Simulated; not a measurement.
YHg under pressure: fit and missing row

YHg, Pm-3m, a = 3.666 Å. The structure is a COD entry; whether it is the stable form wasn't checked. The program: PBEsol, PAW, 420 eV, Γ-centred 12×12×12 mesh on 2 atoms, Gaussian smearing 0.10 eV; no spin polarisation. Cell and atoms are relaxed at each pressure, and no other structure is tried, so the rows at high pressure may lie past a change of phase.

| V (Å³/atom) | P (GPa) |
| --- | --- |
| ? | 90.01 |
| 17.681 | 50.05 |
| 19.905 | 24.95 |
| 21.757 | 11.99 |
| 23.463 | 4.00 |
| 24.310 | 1.00 |
| 24.635 | -0.01 |
| 24.976 | -1.00 |

Problem. Take V0 = 24.635 Å³/atom, count pressures from its P0 = -0.01 GPa, fit the third-order Birch–Murnaghan form to the other rows, and predict the missing volume.

Solution. With the Eulerian strain f = ½[(V0/V)^(2/3) − 1] and y = (P − P0)/[3f(1 + 2f)^(5/2)], the form is the line y = B0 + 1.5 B0 (B0′ − 4) f. Rows (f, y): 0.12374, 77.6; 0.07636, 76.4; 0.04317, 75.3; 0.01651, 74.6; 0.00445, 74.0; -0.00456, 74.0. Means f = 0.04328, y = 75.317; Σ(Δf)² = 0.01208, ΣΔfΔy = 0.3529; the slope is their ratio. y = 74.05 + 29.21 f GPa, so B0 = 74.0 GPa and B0′ = 4 + 2 × (29.21)/(3 × 74.05) = 4.26. P = 90.01 GPa is met at f = 0.17732 (y = 79.23), so V = V0 (1 + 2f)^(−3/2) = 15.625 Å³/atom. The run gave 15.577 Å³/atom, so the fit is 0.048 Å³/atom too high, 0.51 % of the span of the series, against an rms of 0.002 Å³/atom on the fitted rows. The row lies outside the fitted range. A fourth-order term fitted to the same rows gives P = 90.91 GPa at this row's volume (the line 91.23, the run 90.01), which recovers part of the miss. Also, this row ran on the mesh 14×14×14, its neighbour on 12×12×12, which can shift it a little.

The mesh isn't the same in all rows (12×12×12, 14×14×14). Spin–orbit coupling is left out, which can shift energies with elements as heavy as these.

Time and hardware: 8 of the runs behind this (inputs of 2 atoms) took 14 to 28 s of wall time each (median 17 s), on one thread of Arm Neoverse V1 or Arm Neoverse V2. For example: PBEsol cell relaxation, 17 s. Launch command: `dft run input.yaml --threads 1 --pin off --max-ram 2560MiB --backend cpu --events-out ev --progress --plain --runs-dir out`. The hosts were shared, and the program was a development build.
